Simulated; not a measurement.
(001) slab cut from the bulk of Hf$_{2}$S, P6_3/mmc (No. 194); the slab's formula is Hf2S:

```
CELL_PARAMETERS angstrom
3.38818 0.00000 0.00000
-1.69409 2.93425 0.00000
0.00000 0.00000 36.84646
ATOMIC_POSITIONS crystal
S 0.00000 0.00000 0.20355
Hf 0.66667 0.33333 0.25141
Hf 0.33333 0.66667 0.31588
S 0.00000 0.00000 0.36374
Hf 0.33333 0.66667 0.41160
Hf 0.66667 0.33333 0.47607
S 0.00000 0.00000 0.52393
Hf 0.66667 0.33333 0.57180
Hf 0.33333 0.66667 0.63626
S 0.00000 0.00000 0.68412
Hf 0.33333 0.66667 0.73199
Hf 0.66667 0.33333 0.79645
```

The calculation used DFT PBE, scalar-relativistic, plane waves, PAW. Plane waves to 420 eV, a k mesh through Γ of 12×12×1 on the computed 12-atom cell and Gaussian smearing (0.10 eV); no spin polarisation. A dipole correction removes the field between periodic images along c.

Q: What forces act on the atoms?

A:
```json
{"atom": "S1", "Fx (eV/Å)": "0.000", "Fy (eV/Å)": "0.000", "Fz (eV/Å)": "2.233"}
{"atom": "Hf2", "Fx (eV/Å)": "0.000", "Fy (eV/Å)": "0.000", "Fz (eV/Å)": "-2.795"}
{"atom": "Hf3", "Fx (eV/Å)": "0.000", "Fy (eV/Å)": "0.000", "Fz (eV/Å)": "0.512"}
{"atom": "S4", "Fx (eV/Å)": "0.000", "Fy (eV/Å)": "0.000", "Fz (eV/Å)": "0.138"}
{"atom": "Hf5", "Fx (eV/Å)": "0.000", "Fy (eV/Å)": "0.000", "Fz (eV/Å)": "-0.090"}
{"atom": "Hf6", "Fx (eV/Å)": "0.000", "Fy (eV/Å)": "0.000", "Fz (eV/Å)": "-0.037"}
{"atom": "S7", "Fx (eV/Å)": "0.000", "Fy (eV/Å)": "0.000", "Fz (eV/Å)": "0.009"}
{"atom": "Hf8", "Fx (eV/Å)": "0.000", "Fy (eV/Å)": "0.000", "Fz (eV/Å)": "0.085"}
{"atom": "Hf9", "Fx (eV/Å)": "0.000", "Fy (eV/Å)": "0.000", "Fz (eV/Å)": "-0.145"}
{"atom": "S10", "Fx (eV/Å)": "0.000", "Fy (eV/Å)": "0.000", "Fz (eV/Å)": "-0.140"}
{"atom": "Hf11", "Fx (eV/Å)": "0.000", "Fy (eV/Å)": "0.000", "Fz (eV/Å)": "0.592"}
{"atom": "Hf12", "Fx (eV/Å)": "0.000", "Fy (eV/Å)": "0.000", "Fz (eV/Å)": "-0.362"}
```

Spin–orbit coupling is left out, which can shift energies with elements as heavy as these.

Cost: 1 run of about 4.4 core-minutes, on Intel Xeon Processor @ 2.50GHz (Skylake/Cascade Lake) (shared hosts).